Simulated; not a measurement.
**LuAl2Ge2**

Method: HSE06, scalar-relativistic; no spin polarisation; PAW, 420 eV, 6×6×4 k-mesh, Gaussian smearing of 0.05 eV. The datasets are the program's generated set soft_2.

```
CELL_PARAMETERS angstrom
4.23118 0.00000 0.00000
-2.11559 3.66431 0.00000
0.00000 0.00000 6.52393
ATOMIC_POSITIONS crystal
Lu 0.00000 0.00000 0.00000
Al 0.33333 0.66667 0.64630
Al 0.66667 0.33333 0.35370
Ge 0.33333 0.66667 0.25248
Ge 0.66667 0.33333 0.74752
```

The chain of runs began from a cell as deposited in COD, expanded in volume.

The volume is at zero pressure for this level.

The cell has space group P-3m1 (read at 0.01 Å). In it the stress is -0.09, -0.09, -0.02, 0.00, 0.00, 0.00 GPa and the largest force component 0.009 eV/Å. Each change below starts from this cell, without further relaxation. Stress is in GPa, positive in compression, in the order xx, yy, zz, yz, xz, xy; energies are counted from the cell above and are free energies with the smearing's entropy, which match forces and stress in a metal.

**Question.** One atom was moved along a Cartesian axis, and these forces appeared. Which atom, and about how far?
```tsv
atom	Fx (eV/Å)	Fy	Fz
Lu1	0.000	0.000	0.120
Al2	0.000	0.000	-0.430
Al3	0.000	0.000	0.052
Ge4	0.000	0.000	0.224
Ge5	0.000	0.000	0.035
```

**Answer.** Atom 2 (Al) is moved by 0.08 Å along z; the energy changes by 17.7 meV per cell.

**Question.** What stress follows from an engineering strain of 2 % in yy, atoms carried along?

**Answer.** -0.85, -2.23, -1.44, -0.20, 0.00, 0.00 GPa; the energy changes by 16.5 meV per cell.
```tsv
atom	Fx (eV/Å)	Fy	Fz
Lu1	0.000	0.000	0.000
Al2	0.000	0.095	0.024
Al3	0.000	-0.095	-0.024
Ge4	0.000	0.070	0.035
Ge5	0.000	-0.070	-0.035
```
The change of the stress over the strain gives a clamped-atom stiffness of about 107 GPa for this component, a secant value that lies under the elastic constant in tension and over it in compression, by several per cent for each per cent of strain.

Scalar-relativistic only: spin–orbit splittings of the heavy atoms' levels are missing. The cell is a metal with an odd number of electrons, and spin polarisation wasn't tried. Pressures of hybrids are less tightly converged. For a metal under a hybrid functional this mesh is coarse.

The restoring force on the displaced Al falls mainly on Ge4, directly below it along z, because the move stretches that Al–Ge bond head-on. The three bonds to Ge5 and its images lie nearly in the plane, so the same move mostly bends them, and Ge5 feels little force despite being a close neighbour. This is the response of a directional, polar-covalent Al–Ge network. By electron counting, Lu as a trivalent cation supplies one electron more than the closed-shell count of this structure type, in keeping with a metal.

Stretching along y raises the tension along z more than along x, probably because the oblique Lu–Ge contacts couple the plane to the stacking axis. The yz stress is the coupling that trigonal symmetry allows and hexagonal symmetry would forbid. The strain also leaves opposed forces on the inversion-related Al and Ge pairs, so internal relaxation would lower the stiffness. One displacement and one strain don't establish dynamical or full elastic stability.

Timing: 3 timed runs behind this (HSE06 single point; inputs of 5 atoms) took 76 s to 9.2 min of wall time each, on 4 threads of Arm Neoverse V2. Launch command: `dft run input.yaml --threads 4 --pin off --max-ram 8192MiB --backend cpu --events-out ev --progress --plain --runs-dir out`. The hosts were shared, so the times are rough. The program was a development build.
